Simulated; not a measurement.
Crystal: ZrO2.

```
Zr O
1.0
     5.26000    0.00000    0.00000
     0.00000    5.06800    0.00000
     0.00000    0.00000    5.07700
Zr O
4 8
Direct
  0.53000 0.73300 0.25000
  0.47000 0.26700 0.75000
  0.03000 0.26700 0.25000
  0.97000 0.73300 0.75000
  0.72900 0.46300 0.50000
  0.27100 0.53700 0.00000
  0.22900 0.53700 0.50000
  0.77100 0.46300 0.00000
  0.86100 0.93200 0.39400
  0.13900 0.06800 0.89400
  0.36100 0.06800 0.39400
  0.63900 0.93200 0.89400
```

Measurements of this composition are mostly on another form, of space group No. 14.

| Quantity | Value |
| --- | --- |
| Program | unnamed code |
| Task | relaxation of cell and atoms |
| Functional | BLYP |
| Dispersion | D4 |
| Potentials or basis | built-in PAW |
| Cutoff | 420 eV (not typed: the program's choice for these potentials) |
| k mesh | 5 × 5 × 5 |
| Occupations | fermi-dirac, width 0.05 eV |
| Spin | no spin polarisation |

At the start: volume 11.28 Å³/atom.

Question: How do energy, volume and symmetry change on relaxing?

Answer: It ends after 9 steps and the volume is 11.58 Å³/atom (+2.7 %); space group Pca2_1 (No. 29, to 0.05 Å).

Step by step:
| step | energy change (eV) | largest force (eV/Å) | volume (Å³) |
| --- | --- | --- | --- |
| 1 | 0.0000 | 0.2856 | 135.34 |
| 2 | -0.0479 | 0.0954 | 139.35 |
| 3 | -0.0560 | 0.1087 | 138.79 |
| 4 | -0.0589 | 0.0639 | 138.59 |
| 5 | -0.0594 | 0.0243 | 138.74 |
| 6 | -0.0594 | 0.0050 | 138.76 |
| 7 | -0.0798 | 0.0047 | 138.76 |
| 8 | -0.0790 | 0.0021 | 138.94 |
| 9 | -0.0799 | 0.0021 | 138.94 |

Final structure:
```
Zr O
1.0
     5.32050    0.00000    0.00000
     0.00000    5.09478    0.00000
     0.00000    0.00000    5.12556
Zr O
4 8
Direct
  0.53025 0.73435 0.25030
  0.46975 0.26565 0.75030
  0.03025 0.26565 0.25030
  0.96975 0.73435 0.75030
  0.72664 0.46426 0.49914
  0.27336 0.53574 0.99914
  0.22664 0.53574 0.49914
  0.77336 0.46426 0.99914
  0.86487 0.93447 0.39456
  0.13513 0.06553 0.89456
  0.36487 0.06553 0.39456
  0.63513 0.93447 0.89456
```

Caveat: the plane-wave basis is chosen anew once the cell has moved, so the energies of steps on either side of that aren't comparable; the pressure holds a Pulay correction of +0.8 GPa for the finite cutoff; the PAW data sets come from PBE, with cores solved anew for the run's functional, which leaves a small shift of forces and pressure.

The BLYP+D4 cell relaxation behind this (12 atoms in its input) needed 80 s (wall time) on 4 threads of Arm Neoverse V1, with a peak memory of 0.57 GiB. Launch command: `dft run input.yaml --threads 4 --pin off --max-ram 11264MiB --backend cpu --events-out ev --progress --plain --runs-dir out`. The host was shared with other jobs. The program was a development build.
